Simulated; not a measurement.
**SnSb: computed DOS**

```cif
data_structure
_symmetry_space_group_name_H-M 'P 1'
_symmetry_Int_Tables_number 1
_cell_length_a 4.3346
_cell_length_b 4.3346
_cell_length_c 4.3346
_cell_angle_alpha 60.000
_cell_angle_beta 60.000
_cell_angle_gamma 60.000
_cell_volume 57.59
loop_
_atom_site_label
_atom_site_type_symbol
_atom_site_fract_x
_atom_site_fract_y
_atom_site_fract_z
_atom_site_occupancy
Sn1 Sn 0.00000 0.00000 0.00000 1
Sb1 Sb 0.50000 0.50000 0.50000 1
```

The runs use the primitive cell with vectors (0.000, 3.065, 3.065), (3.065, 0.000, 3.065), (3.065, 3.065, 0.000) Å, to which the k mesh refers.

The cell is COD entry 9008724, as deposited and not checked against the literature; nothing was relaxed.

No spin–orbit coupling, which matters for the heavy atoms here.

These are results of DFT, LDA, all-electron LAPW, scalar-relativistic, not measurements.

Settings: a Γ-centred 9×9×9 k mesh, Fermi–Dirac smearing of 0.03 eV, basis error target 1 meV/atom, no spin polarisation.

States per eV and cell, averaged over 0.4 eV, from -5.8 to 1.2 eV, with energies (bin centres) from the Fermi level; empty bins are left out. 

| E (eV) | total |
| --- | --- |
| -5.7 | 0.40 |
| -5.3 | 0.22 |
| -4.9 | 0.26 |
| -4.5 | 0.48 |
| -4.1 | 0.65 |
| -3.7 | 0.76 |
| -3.3 | 0.90 |
| -2.9 | 1.24 |
| -2.5 | 1.38 |
| -2.1 | 1.32 |
| -1.7 | 1.33 |
| -1.3 | 1.34 |
| -0.9 | 1.36 |
| -0.5 | 1.21 |
| -0.1 | 1.05 |
| 0.3 | 1.30 |
| 0.7 | 0.68 |
| 1.1 | 0.18 |

Cost: the run behind this (2 atoms in its input) took 14 s (wall time) on one thread of Intel Xeon Platinum 8488C (Sapphire Rapids), with a peak memory of 0.36 GiB. Launch command: `dft run input.yaml --threads 1 --pin off --max-ram 3072MiB --backend cpu --events-out ev --progress --plain --runs-dir out`. The host was shared, so the time is rough. The program was a development build.
